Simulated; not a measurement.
Crystal: TaTi.

```
Ta Ti
1.0
     1.63288   -2.29749    0.00000
     1.63288    2.29749    0.00000
     0.00000    0.00000    4.68413
Ta Ti
1 1
Direct
  0.00000 0.00000 0.00000
  0.50000 0.50000 0.50000
```

The cell comes from a database or a generator and needn't be the stable form of this composition.

* Program: an electronic-structure code
* Task: relaxation of cell and atoms
* Functional: PBEsol
* Potentials or basis: built-in PAW
* Cutoff: 420 eV (not typed: the program's choice for these potentials)
* k mesh: 10 × 10 × 6
* Occupations: fermi-dirac, width 0.05 eV
* Spin: no spin polarisation

At the start: volume 17.57 Å³/atom.

**Question.** How do energy, volume and symmetry change on relaxing?

**Answer.** It ends after 6 steps and the volume is 17.05 Å³/atom (-2.9 %); space group Cmmm (No. 65, to 0.05 Å).

The path:
| step | energy change (eV) | largest force (eV/Å) | volume (Å³) |
| --- | --- | --- | --- |
| 1 | 0.0000 | 0.0000 | 35.15 |
| 2 | -0.0164 | 0.0000 | 34.17 |
| 3 | -0.0169 | 0.0000 | 34.08 |
| 4 | -0.0172 | 0.0000 | 34.08 |
| 5 | -0.0172 | 0.0000 | 34.11 |
| 6 | -0.0170 | 0.0000 | 34.11 |

Final structure:
```cif
data_structure
_symmetry_space_group_name_H-M 'P 1'
_symmetry_Int_Tables_number 1
_cell_length_a 2.8122
_cell_length_b 2.8122
_cell_length_c 4.5914
_cell_angle_alpha 90.000
_cell_angle_beta 90.000
_cell_angle_gamma 110.057
_cell_volume 34.11
loop_
_atom_site_label
_atom_site_type_symbol
_atom_site_fract_x
_atom_site_fract_y
_atom_site_fract_z
_atom_site_occupancy
Ta1 Ta 0.00000 0.00000 0.00000 1
Ti1 Ti 0.50000 0.50000 0.50000 1
```

Caveat: the plane-wave basis is chosen anew once the cell has moved, so the energies of steps on either side of that aren't comparable; the PAW data sets come from PBE, with cores solved anew for the run's functional, which leaves a small shift of forces and pressure.

Time and hardware: the PBEsol cell relaxation behind this (2 atoms in its input) took 34 s of wall time on 2 threads of Intel Xeon at 2.5 GHz (Skylake/Cascade Lake), with a peak memory of 0.41 GiB. Launch command: `dft run input.yaml --threads 2 --pin off --max-ram 5632MiB --backend cpu --events-out ev --progress --plain --runs-dir out`. The host was shared, and the program was a development build.
